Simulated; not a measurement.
The system is AlPt.

```
Pt Al
1.0
     3.09155    0.00000    0.00000
     0.00000    3.09155    0.00000
     0.00000    0.00000    3.09155
Pt Al
1 1
Direct
  0.50000 0.50000 0.50000
  0.00000 0.00000 0.00000
```

Measurements of this composition are mostly on another form, of space group No. 198.

Base run:

- Program: an electronic-structure code
- Functional: revPBE
- Potentials or basis: all-electron LAPW, scalar-relativistic
- Cutoff: 229 eV (chosen from the basis error)
- Basis error allowed: 0.001 eV/atom
- k mesh: 9 × 9 × 9
- Occupations: fermi-dirac, width 0.05 eV
- Spin: no spin polarisation

Its results: pressure 2.1 GPa.

Task: After a change of settings the same cell gave: pressure -5.7 GPa. Which change was it?
A. functional from revPBE to LDA
B. functional from revPBE to PBEsol
C. functional from revPBE to r2SCAN
D. functional from revPBE to PBE

Result: B.

PBEsol binds more tightly than revPBE, so the same cell stands under less pressure.

Timing: 7 timed runs behind this (inputs of 2 atoms) needed 13 to 16 s of wall time each (median 13 s), on one thread of Arm Neoverse V1. The hosts were shared with other jobs. The program was a development build.
